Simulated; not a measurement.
# InCo3SnS2: the band gap up the ladder of functionals

The task here is to estimate one member of a computed series from the others.

Program: an electronic-structure code. PAW datasets, plane waves. The values are computed, spin-unpolarised, and not measurements.

**The system as given**

The cell was relaxed beforehand with r2SCAN.

Space group R-3m (No. 166), trigonal; a = 5.252 Å, c = 13.527 Å in the conventional setting, 15.39 Å³ an atom. In has 6 Co at 2.72 Å and 6 S at 3.12 Å; Co has 2 S at 2.15 Å and 2 Sn at 2.63 Å and 2 In at 2.72 Å; Sn has 6 Co at 2.63 Å and 2 S at 2.99 Å; S has 3 Co at 2.15 Å and 1 Sn at 2.99 Å and 3 In at 3.12 Å.

Coordinates:

```cif
data_structure
_symmetry_space_group_name_H-M 'P 1'
_symmetry_Int_Tables_number 1
_cell_length_a 5.4337
_cell_length_b 5.4337
_cell_length_c 5.4337
_cell_angle_alpha 57.801
_cell_angle_beta 57.801
_cell_angle_gamma 57.801
_cell_volume 107.71
loop_
_atom_site_label
_atom_site_type_symbol
_atom_site_fract_x
_atom_site_fract_y
_atom_site_fract_z
_atom_site_occupancy
In1 In 0.50000 0.50000 0.50000 1
Co1 Co 0.00000 0.50000 0.50000 1
Co2 Co 0.50000 0.50000 0.00000 1
Co3 Co 0.50000 0.00000 0.50000 1
Sn1 Sn 0.00000 0.00000 0.00000 1
S1 S 0.22101 0.22101 0.22101 1
S2 S 0.77899 0.77899 0.77899 1
```

The first run:

input.yaml reads:

```yaml
crystal:
  lattice:
    - [2.6260485597, 1.5161498428, 4.50885715]
    - [-2.6260485597, 1.5161498428, 4.50885715]
    - [0.0, -3.0322996857, 4.50885715]
  atoms:
    - { symbol: In, position: [0.5, 0.5, 0.5] }
    - { symbol: Co, position: [0.0, 0.5, 0.5] }
    - { symbol: Co, position: [0.5, 0.5, 0.0] }
    - { symbol: Co, position: [0.5, 0.0, 0.5] }
    - { symbol: Sn, position: [0.0, 0.0, 0.0] }
    - { symbol: S, position: [0.2210054242, 0.2210054242, 0.2210054242] }
    - { symbol: S, position: [0.7789945758, 0.7789945758, 0.7789945758] }
kpoints:
  mp_grid: { grid: [6, 6, 6] }
  band_path:
    path:
      - [[0.0, 0.0, 0.0], [0.5, 0.5, 0.5], [0.7579526553741, 0.2420473446259, 0.5]]
      - [[0.5, -0.2420473446259, 0.2420473446259], [0.5, -5.003109696761e-17, 5.59873924145e-17], [0.0, 0.0, 0.0], [0.3710236723129, -0.3710236723129, -1.991759266172e-17]]
      - [[0.6289763276871, -6.02270086118e-17, 0.3710236723129], [0.5, -6.02270086118e-17, 0.5], [0.0, 0.0, 0.0]]
    npoints: 10
hamiltonian:
  xc: pbe
scf:
  occupations: { method: fermi_dirac, width: 0.02 }
  n_extra_bands: 5
output:
  forces: true
  stress: true
  eigenvalues: true
```

Started as:

```bash
$ dft run input.yaml --threads 4 --pin off --max-ram 7372MiB --backend cpu --events-out ev --progress --plain --runs-dir out
```

Among the steps run: Band structure with PBE; r2SCAN; HSE06 at the same geometry; PBE+SOC at the same geometry; Single point with PBE0; LDA at the same geometry; Single point with DDH-PBE0; Single point with Hartree-Fock.

One table of the session follows, with a row left open; its other results are not shown here.

| level | gap (eV) |
| --- | --- |
| PBE | 0.19 |
| r2SCAN | ? |
| HSE06 | 0.72 |
| PBE+SOC | 0.18 |
| PBE0 | 1.37 |
| LDA | 0.18 |
| DDH-PBE0 | 0.28 |
| Hartree-Fock | 2.51 |

Estimate the missing values for r2SCAN.

As computed: gap (eV): 0.25. In the column «gap (eV)» it lies between PBE (0.19) and DDH-PBE0 (0.28).

Meshes: PBE 6×6×6, r2SCAN 6×6×6, HSE06 4×4×4, PBE+SOC 6×6×6, PBE0 4×4×4, LDA 6×6×6, DDH-PBE0 4×4×4, Hartree-Fock 4×4×4

What this shows: LDA gives the least gap, 0.18 eV, and Hartree-Fock the largest, 2.51 eV. Against HSE06, PBE is short by 0.53 eV, at 26 % of it, and r2SCAN 35 %. PBE0 lies 0.65 eV above HSE06, which differs from it by screening the long-range exchange.

Caveats from the session: Warnings in the runs' records: stress exchange threshold loose, stress scf threshold loose.

Time and hardware: 8 timed runs behind this (inputs of 7 atoms) needed 2.1 s to 1.8 min of wall time each (median 49 s), on 4 threads of AMD EPYC 9R45 (Zen 5). Of these: LDA single point, 2.1 s; PBE band structure, 2.5 s; r2SCAN single point, 4.2 s; HSE06 single point, 81 s; PBE0 single point, 82 s. This isn't a like-for-like benchmark. The hosts were shared, so the times are rough. The program was a development build.
